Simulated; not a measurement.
# SnPt (P6_3/mmc): relaxation of cell and atoms with revPBE+D3(BJ)

Aim: the relaxation of cell and atoms of SnPt with revPBE+D3(BJ).

All numbers are computed with an electronic-structure code; they aren't measurements. Logs are shortened: lines on timing, memory, paths and dates and some standing lists are left out, and cuts for length are marked.

## (1) The structure

It takes space group P6_3/mmc (No. 194, hexagonal). Conventional cell: a = 4.101 Å, b = 4.101 Å, c = 5.441 Å, α = 90.00°, β = 90.00°, γ = 120.00°. Around Pt (site symmetry -3m) lie 2 Pt at 2.72 Å and 6 Sn at 2.73 Å. Around Sn (site symmetry -6m2) lie 6 Pt at 2.73 Å.

## (2) Relaxation of cell and atoms, revPBE+D3(BJ)

Input file input.yaml:

```yaml
crystal:
  lattice:
    - [4.1014, 0.0, 0.0]
    - [-2.0507, 3.5519165911, 0.0]
    - [0.0, 0.0, 5.4405]
  atoms:
    - { symbol: Pt, position: [0.0, 0.0, 0.5] }
    - { symbol: Pt, position: [0.0, 0.0, 0.0] }
    - { symbol: Sn, position: [0.6666666667, 0.3333333333, 0.75] }
    - { symbol: Sn, position: [0.3333333333, 0.6666666667, 0.25] }
hamiltonian:
  xc: revpbe
  pseudopotentials: { kind: paw }
  dispersion: d3bj
kpoints:
  mp_grid: { grid: [8, 8, 5] }
scf:
  occupations: { method: fermi_dirac, width: 0.05 }
output:
  forces: true
  stress: true
  eigenvalues: true
relax:
  f_tol: 0.01
  max_steps: 40
  cell: { stress_tol: 0.05 }
```

Potentials or basis: built-in PAW.

Started as:

```
$ dft run input.yaml --threads 2 --pin off --max-ram 5632MiB --backend cpu --events-out ev --progress --plain --runs-dir out
```

Output:

```text
Warning: RAYON_NUM_THREADS=2 ignored (pool sized by the plan → 2); use --threads N
Engine: dft, x86_64-unknown-linux-gnu
Pseudopotentials: kind: paw
Pseudopotential: Pt, paw, valence charge 18, recommended cutoff 420 eV (normal), Pt.paw
Pseudopotential: Sn, paw, valence charge 14, recommended cutoff 420 eV (normal), Sn.paw
Functional definition: revPBE
  parameter kappa = 1.245
  parameter beta = 0.06672455060314922
  exchange = pbe_x(kappa = kappa, mu = beta*pi^2/3)
  correlation = pbe_c(beta = beta)
Crystal: 4 atoms, lattice volume = 79.256 Å³
Basis set: ecut = 420 eV, 1555 PW (Γ), exchange–correlation on 60×60×80 points (8 copies of the dense FFT grid, shifted against one another)
Bands: 39, of which v1, the nominal top of the filled ones, is band 32 counted from 1 (31 counted from 0)
Symmetry: 24 space group operations
Space group: P63/mmc (ITA 194), of the structure as read, at distance tolerance 4.3e-5 Å
k-points: 30 of 320
Non-local potential: Pt, projectors of the file, l = 0: 3, l = 1: 2, l = 2: 2, l = 3: 1
Non-local potential: Sn, projectors of the file, l = 0: 2, l = 1: 2, l = 2: 2, l = 3: 2
PAW form: soft (Blöchl's): semilocal exchange-correlation on the pseudo side does not see the compensation charge
PAW frozen core: Pt, regenerated for the run's functional, and the local potential with it (the file was generated under x = pbe(κ = 0.804, μ = 0.2195149727645171), c = pbe(β = 0.06672455060314922))
PAW frozen core: Sn, regenerated for the run's functional, and the local potential with it (the file was generated under x = pbe(κ = 0.804, μ = 0.2195149727645171), c = pbe(β = 0.06672455060314922))
PAW one-centre angular grid: Pt, 590 points (default); XC on 64 Gauss nodes
PAW one-centre angular grid: Sn, 590 points (default); XC on 64 Gauss nodes
Initial density: superposition of atomic densities (neutral atoms: chi_scale 0, normalization atom), corrected by the library's trained network
Initial wavefunctions: pseudopotential atomic-orbital guess
Functional: x = revpbe(κ = 1.245, μ = 0.2195149727645171), c = pbe(β = 0.06672455060314922)
SCF iter   1: F=—  HF=-37132.577896 eV  |F-HF|=—  |Δ(HF+E_count)|=         —  Δρ=3.88e-3  dr2=5.30e-3  ethr=1.77e-3  ⟨swp⟩=6.7  Hψ=4771  notcnv=0  defer=3
preconditioner: auto → LDOS  [insulator: Δε(μ)=0.171 eV  Ē_g=15.900 eV  σ=0.050 eV  W_gap=0.63  n_scr=22 (ndim 8)  ℏωp=28.9 eV  f_vac=0.011  D(μ)=0.89/eV (n_scr^D=2)  ε∞_Penn≈4.3  β→1.0]
SCF iter   2: F=—  HF=-37132.578853 eV  |F-HF|=—  |Δ(HF+E_count)|=   9.57e-4  Δρ=1.97e-3  dr2=3.24e-3  ethr=8.28e-6  ⟨swp⟩=2.1  Hψ=2471  notcnv=0  defer=30
[... 44 lines left out ...]
SCF converged after 5 iterations
Free energy (F): -37132.578798 eV
Harris-Foulkes:  -37132.578798 eV  (|F-HF|=7.28e-12)
Internal energy: -37132.571184 eV  (E = F + TS)
E sigma→0 (E₀):  -37132.574991 eV
Entropy (-TS):   -0.007615 eV (-1.904 meV/atom)
Fermi energy:    16.510294 eV
--- Per-component energies (eV) ---
  E_band       = -527.985656
  E_kinetic    = 1657.103263
  E_local      = -5458.473928  (includes V_loc(G=0)·N_el)
  E_nonlocal   = 333.911811
  E_hartree    = 2519.211873
  E_xc         = -1291.530183
  E_vxc        = -799.635891  (∫ρ·V_xc dr)
  E_paw        = -27219.503237  (= ΣΔE_a)
  E_vpaw       = -1299.315235  (= ΣTr[D̂ρ^β])
  E_aug_tail   = 0.000430  (compensation charges beyond the density's cutoff)
  E_ewald      = -7669.079346
  E_disp       = -4.195876  (pairwise vdW)
  E_core_change = -0.015990  (= ΣΔE_core)
  E_smearing   = -0.007615  (= −TS)
  E_closure    = -0.000000  (closes the sum)
  Σ components = -37132.578798   (vs F -37132.578798, Δ=0.00e0)
--- Forces (eV/Å), atoms counted from 1 ---
  atom   1  Pt    -0.00000000    -0.00000000    -0.00000000
  atom   2  Pt    -0.00000000    -0.00000000     0.00000000
  atom   3  Sn    -0.00000000    -0.00000000    -0.00000000
  atom   4  Sn     0.00000000     0.00000000     0.00000000
  max |Σ_I F_I| component: 1.30e-30 eV/Å
--- Stress (GPa, compression-positive) ---
       -0.018304       0.000000       0.000000
        0.000000      -0.018304       0.000000
        0.000000       0.000000      -0.013131
  P = ⅓ Tr σ = -0.0166 GPa (-0.166 kbar)
--- Band table (eV; the first three rows and the last of 30) ---
  k-point 0: bands = ["-82.1878", "-82.1731", "-36.6922", "-36.4270", "-36.4270", "-36.3972", "-36.3972", "-36.3855", "-5.1710", "-5.1710", "-5.1190", "-5.1190", "-5.1152", "-5.1006", "-5.1006", "-5.0983", "-5.0752", "-5.0752", "5.0855", "10.0651", "10.2784", "10.7654", "11.0913", "11.0913", "12.2648", "12.2648", "13.1991", "13.1991", "14.5038", "14.5038", "17.6993", "18.2722", "18.2722", "20.3141", "21.3226", "21.8019", "21.8019", "22.3826", "23.1797"]
  k-point 1: bands = ["-82.1864", "-82.1745", "-36.6633", "-36.4241", "-36.4241", "-36.4152", "-36.4001", "-36.4001", "-5.1641", "-5.1641", "-5.1207", "-5.1207", "-5.1133", "-5.1002", "-5.1002", "-5.0996", "-5.0809", "-5.0809", "5.3205", "8.5112", "11.0546", "11.2638", "11.2638", "11.7926", "12.3980", "12.3980", "12.9799", "12.9799", "14.0908", "14.0908", "17.1145", "18.8492", "18.8492", "20.1570", "20.8840", "21.6465", "21.6465", "22.9149", "23.2695"]
  k-point 2: bands = ["-82.1827", "-82.1782", "-36.5874", "-36.4927", "-36.4167", "-36.4167", "-36.4075", "-36.4075", "-5.1467", "-5.1467", "-5.1290", "-5.1290", "-5.1085", "-5.1032", "-5.0984", "-5.0984", "-5.0922", "-5.0922", "6.0054", "7.0908", "11.7466", "11.7466", "11.8147", "12.4084", "12.4084", "12.4733", "12.7803", "12.7803", "13.3723", "13.3723", "16.9644", "18.3542", "20.0113", "20.0113", "21.0683", "21.0683", "22.0518", "23.3339", "23.5324"]
  k-point 29: bands = ["-82.1827", "-82.1781", "-36.5870", "-36.4925", "-36.4187", "-36.4181", "-36.4094", "-36.4088", "-5.1502", "-5.1415", "-5.1414", "-5.1128", "-5.1058", "-5.0985", "-5.0911", "-5.0897", "-5.0725", "-5.0720", "8.3361", "8.3793", "10.5614", "11.1591", "11.3973", "12.0064", "12.4051", "12.6145", "12.8661", "13.2270", "13.2870", "13.4763", "14.5471", "14.9443", "15.4835", "16.2214", "21.7196", "22.0887", "23.4356", "23.7191", "24.7175"]
--- Relaxed structure (3 steps of the walk, 2 accepted, 1 SCFs on fresh bases) ---
  F+E_penalty+E_count = -37132.57879829 eV   max|allowed force component| = 9.252e-18 eV/Å   (the final SCF, on the basis selected at the relaxed cell)
  cell:  # Å, volume = 79.6633 Å³
    - [4.108424434931293, 0.0, -2.451885107728766e-34]
    - [-2.0542122174656465, 3.557999930179227, 2.243604630405089e-19]
    - [-3.2524213508956956e-34, 3.436547756311606e-19, 5.449754301471668]
  atoms:
    - { symbol: Pt, position: [-5.416677968589101e-35, -1.0833355937178202e-34, 0.49999999999999994] }
    - { symbol: Pt, position: [-5.426576652270162e-35, -1.08409246934234e-34, 6.121803744744762e-39] }
    - { symbol: Sn, position: [0.6666666666666666, 0.3333333333333333, 0.75] }
    - { symbol: Sn, position: [0.3333333333333333, 0.6666666666666666, 0.24999999999999997] }
```

It took 17 s on 2 threads of Intel Xeon at 2.70GHz, shared host; peak memory 0.45 GiB.

Results:

```yaml
Free_energy: -37132.5788 eV
Relaxed_volume: 19.92 Å³/atom
Relaxed_cell: a = 4.108 Å, b = 4.108 Å, c = 5.450 Å, α = 90.00°, β = 90.00°, γ = 120.00°
Space_group_after_relaxing_to_0.05_Å: P6_3/mmc (No. 194)
Energy_gained_by_relaxing: 0.2 meV/atom
Ionic_steps: 3
Pressure_after_relaxing: 0.0 GPa
Band_gap_on_the_k_mesh: none (metal or under the smearing width)
```

Step by step:
```csv
step,energy change (eV),largest force (eV/Å),volume (Å³)
1,0.0000,0.0000,79.26
2,-0.0007,0.0000,79.66
3,-0.0009,0.0000,79.66
```

Final structure:
```
Pt Sn
1.0
     4.10842    0.00000    0.00000
    -2.05421    3.55800    0.00000
     0.00000    0.00000    5.44975
Pt Sn
2 2
Direct
  0.00000 0.00000 0.50000
  0.00000 0.00000 0.00000
  0.66667 0.33333 0.75000
  0.33333 0.66667 0.25000
```

Levels at points of the mesh, in eV from the Fermi level:
| k point | band 30 | band 31 | band 32 | band 33 | band 34 | band 35 |
| --- | --- | --- | --- | --- | --- | --- |
| (0.00, 0.00, 0.00) | -2.01 | 1.19 | 1.76 | 1.76 | 3.80 | 4.81 |
| (0.00, -0.50, 0.00) | -2.01 | -1.98 | -1.86 | -1.50 | 1.05 | 2.63 |

Caveat: the plane-wave basis is chosen anew once the cell has moved, so the energies of steps on either side of that aren't comparable; pairwise dispersion overbinds metals, which lowers pressure and volume; the PAW data sets come from PBE, with cores solved anew for the run's functional, which leaves a small shift of forces and pressure. The run has no spin-orbit coupling, so splittings on Pt are missing.
